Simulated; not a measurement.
Input for the program (plane-wave DFT, PAW):

```yaml
crystal:
  lattice:
    - [2.9920300066, 0.0, 0.0]
    - [0.0, 2.9920300066, 0.0]
    - [0.0, 0.0, 2.9920300066]
  atoms:
    - { symbol: Mg, position: [0.0, 0.0, 0.0] }
    - { symbol: Rh, position: [0.5, 0.5, 0.5] }
basis:
  ecutwfc: 420
kpoints:
  mp_grid: { grid: [14, 14, 14] }
hamiltonian:
  xc: pbe
scf:
  occupations: { method: gaussian, width: 0.1 }
output:
  forces: true
  stress: true
  eigenvalues: true
```

Command:
```bash
dft run input.yaml --threads 1 --pin off --max-ram 2560MiB --backend cpu --events-out ev --progress --plain --runs-dir out
```

All numbers below come from an electronic-structure code, DFT PBE, scalar-relativistic, plane waves, PAW.

Part of what the program printed, abridged (iterations and final results):

```
SCF iter   1: F=—  HF=-8327.370114 eV  |F-HF|=—  |Δ(HF+E_count)|=         —  Δρ=5.66e-3  dr2=1.29e-2  ethr=1.77e-3  ⟨swp⟩=4.9  Hψ=9378  notcnv=0
SCF iter   2: F=—  HF=-8327.370329 eV  |F-HF|=—  |Δ(HF+E_count)|=   2.15e-4  Δρ=3.73e-3  dr2=6.12e-3  ethr=4.77e-5  ⟨swp⟩=1.4  Hψ=3183  notcnv=0
SCF iter   3: F=—  HF=-8327.369157 eV  |F-HF|=—  |Δ(HF+E_count)|=   1.17e-3  Δρ=8.33e-4  dr2=3.18e-4  ethr=2.27e-5  ⟨swp⟩=1.7  Hψ=2336  notcnv=0
SCF iter   4: F=—  HF=-8327.369094 eV  |F-HF|=—  |Δ(HF+E_count)|=   6.25e-5  Δρ=1.10e-4  dr2=3.23e-6  ethr=1.18e-6  ⟨swp⟩=2.0  Hψ=2621  notcnv=0
SCF iter   5: F=—  HF=-8327.369094 eV  |F-HF|=—  |Δ(HF+E_count)|=   2.14e-7  Δρ=1.13e-5  dr2=3.04e-8  ethr=1.20e-8  ⟨swp⟩=2.0  Hψ=2715  notcnv=0
SCF iter   6: F=-8327.369094 eV  HF=-8327.369094 eV  |F-HF|=4.73e-11  |Δ(HF+E_count)|=   5.47e-9  Δρ=1.59e-6  dr2=1.60e-10  ethr=1.13e-10  ⟨swp⟩=3.1  Hψ=8065  notcnv=0
SCF 1 converged in 6 iterations: F = -8327.369094 eV  dr2 = 1.60e-10
SCF converged after 6 iterations
Free energy (F): -8327.369094 eV
Harris-Foulkes:  -8327.369094 eV  (|F-HF|=4.73e-11)
Internal energy: -8327.363828 eV  (E = F + TS)
E sigma→0 (E₀):  -8327.366461 eV
Entropy (-TS):   -0.005267 eV (-2.633 meV/atom)
Fermi energy:    15.875109 eV
--- Per-component energies (eV) ---
  E_band       = -412.922473
  E_kinetic    = 657.360736
  E_local      = -3079.947890  (includes V_loc(G=0)·N_el)
  E_nonlocal   = 452.876356
  E_hartree    = 1087.692542
  E_xc         = -253.707493
  E_vxc        = -319.713282  (∫ρ·V_xc dr)
  E_paw        = -3879.640753  (= ΣΔE_a)
  E_vpaw       = -298.884225  (= ΣTr[D̂ρ^β])
  E_aug_tail   = 0.000895  (compensation charges beyond the density's cutoff)
  E_ewald      = -3311.998221
  E_smearing   = -0.005267  (= −TS)
--- Forces (eV/Å), atoms counted from 1 ---
  atom   1  Mg     0.00000000     0.00000000     0.00000000
  atom   2  Rh     0.00000000     0.00000000     0.00000000
--- Stress (GPa, compression-positive) ---
       19.638316       0.000000       0.000000
        0.000000      19.638316       0.000000
        0.000000       0.000000      19.638316
  P = ⅓ Tr σ = 19.6383 GPa (196.383 kbar)
--- Band table (eV; the first three rows and the last of 120) ---
  k-point 0: bands = ["-61.4448", "-57.9525", "-29.3357", "-29.3357", "-29.3357", "-24.6909", "-24.6909", "-24.6909", "8.4091", "12.5179", "12.5179", "15.6923", "15.6923", "15.6923", "24.8667", "24.8667", "24.8667", "28.0349"]
  k-point 1: bands = ["-61.4442", "-57.9524", "-29.3424", "-29.3349", "-29.3349", "-24.6933", "-24.6911", "-24.6911", "8.5082", "12.5443", "12.5695", "15.6202", "15.6202", "15.7005", "24.1576", "25.0119", "25.0119", "27.8724"]
  k-point 2: bands = ["-61.4427", "-57.9522", "-29.3612", "-29.3327", "-29.3327", "-24.6998", "-24.6915", "-24.6915", "8.7986", "12.6196", "12.7140", "15.4267", "15.4267", "15.7235", "22.7917", "25.4209", "25.4209", "27.4356"]
  k-point 119: bands = ["-61.4150", "-57.9456", "-29.4416", "-29.4416", "-29.4416", "-24.7300", "-24.7300", "-24.7300", "12.3478", "12.3478", "12.3478", "16.8228", "16.8228", "20.7522", "20.7522", "20.7522", "24.2084", "25.9683"]
```

The run converged.

Timing: the PBE single point behind this (2 atoms in its input) took 2.4 s of wall time on one thread (processor not recorded). The program was a development build.
